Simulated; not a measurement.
InRh: do energies and stresses tell the same story?

Method: DFT PBEsol, scalar-relativistic, plane waves, PAW.

Cutoff 420 eV; k points 14×14×14 on the computed 2-atom cell (Γ-centred); Gaussian smearing, width 0.10 eV; no spin polarisation.

Relaxed cell: Pm-3m, a = 3.189 Å, b = 3.189 Å, c = 3.189 Å, α = 90.00°, β = 90.00°, γ = 90.00°, 2 atoms in the primitive cell. Whether it is the stable form of this composition wasn't checked.

Energies at zero smearing and pressures from the stress tensor, at volumes with shape and atoms relaxed:
```csv
V (Å³/atom),E − E(first) (meV/atom),P (GPa)
14.272,0.00,30.75
14.758,-77.85,20.85
15.245,-128.21,12.60
15.731,-155.66,5.72
16.218,-163.99,-0.02
16.705,-156.37,-4.81
17.191,-135.47,-8.78
17.840,-90.80,-13.04
```

Check P = −dE/dV between neighbouring volumes, and get the bulk modulus from the pressures alone.

With 1 eV/Å³ = 160.2 GPa:
| middle V (Å³/atom) | −ΔE/ΔV (GPa) | mean P (GPa) |
| --- | --- | --- |
| 14.515 | 25.635 | 25.801 |
| 15.002 | 16.585 | 16.729 |
| 15.488 | 9.039 | 9.163 |
| 15.975 | 2.742 | 2.851 |
| 16.461 | -2.508 | -2.413 |
| 16.948 | -6.884 | -6.795 |
| 17.515 | -11.031 | -10.914 |

The two differ by 0.17 GPa at most. The mean of two end pressures misses the average over a step by about ΔV² P″/12, up to 0.15 GPa here; with that taken off 0.03 GPa remains. The stress is the derivative of the free energy, not of the energy at zero smearing, and with free energies 0.00 GPa remains. Around V = 16.218 Å³/atom, the two neighbours give B = −V ΔP/ΔV = 16.218 × 10.53 / 0.973 = 175.5 GPa, against B0 = 174.5 GPa from the Birch–Murnaghan fit of the energies.

Wall times with 2 atoms in the input, where recorded: PBEsol single point (8 runs), 3.9 to 23 s each; PBEsol cell relaxation, 19 s. They ran on one thread of Arm Neoverse V1. Launch command: `dft run input.yaml --threads 1 --pin off --max-ram 2560MiB --backend cpu --events-out ev --progress --plain --runs-dir out`. Each time covers all that its run computed. The hosts were shared, so the times are rough. The program was a development build.
